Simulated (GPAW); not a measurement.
A run of GPAW 26.7.0 is set up as follows.

run.py

```python
import numpy as np
from ase import Atoms
from ase.dft.bandgap import bandgap
from ase.io import write
from gpaw import GPAW, PW
from gpaw.response.df import DielectricFunction

atoms = Atoms(['Pt', 'Ag'],
              cell=[[2.7643680757, 0.0, 0.0],
                    [-1.3821840379, 2.394012979, 0.0],
                    [0.0, 0.0, 4.7629237863]],
              scaled_positions=[[0.6666666667, 0.3333333333, 0.0],
                                [0.0, 0.0, 0.5]],
              pbc=True)

calc = GPAW(mode=PW(500),
            xc='LDA',
            kpts={'size': (9, 9, 5), 'gamma': True},
            occupations={'name': 'fermi-dirac', 'width': 0.05},
            nbands=30,
            convergence={'density': 1e-06},
            maxiter=150,
            txt='gpaw.txt')
atoms.calc = calc
energy = atoms.get_potential_energy()
calc.write('gs.gpw')
write('result.traj', atoms)
print(f'Energy: {energy:.6f} eV')
print('Fermi level:', round(calc.get_fermi_level(), 4), 'eV')
print(f'Gap: {bandgap(calc)[0]:.4f} eV, direct: {bandgap(calc, direct=True)[0]:.4f} eV')

dense = calc.fixed_density(kpts={'size': (19, 19, 10), 'gamma': True},
                           nbands=55, convergence={'bands': 49, 'eigenstates': 1e-7},
                           update_fermi_level=True, txt='dense.txt')
dense.write('dense.gpw', mode='all')

df = DielectricFunction('dense.gpw', frequencies={'type': 'nonlinear', 'domega0': 0.05, 'omega2': 10},
                        eta=0.2, ecut=50, nbands=49, txt='df.txt')
for i, q_c in enumerate([[0.2631578947, 0.2631578947, 0.0], [0.3157894737, 0.3157894737, 0.0]]):
    eels0, eels = df.get_eels_spectrum(xc='RPA', q_c=q_c, filename=f'eels_{i}.csv')
    q = np.linalg.norm(2 * np.pi * np.array(q_c) @ atoms.cell.reciprocal())
    w = df.get_frequencies()
    print(f'|q| = {q:.4f} 1/A: loss peak at {w[eels[w < 45].argmax()]:.3f} eV (below 45 eV)')
```

Potentials or basis: the program's PAW data sets (release 1.2.1) made for this functional, pw.

Command:

```console
$ OMP_NUM_THREADS=1 python run.py
```

**Question.** Predict the band gap on the k mesh.

**Answer.** None (metal or under the smearing width).

Caveat: the highest transitions drop out of the frequency grid; the Lanczos chain is short for so many electrons, so humps in the spectrum may be artefacts. Spin-orbit coupling is left out, which matters for the levels of Pt.

Time and hardware: the GPAW run behind this (2 atoms in its input) needed 4.4 min of wall time on one thread of Arm Neoverse V2. The host was shared with other jobs, which can slow a run.
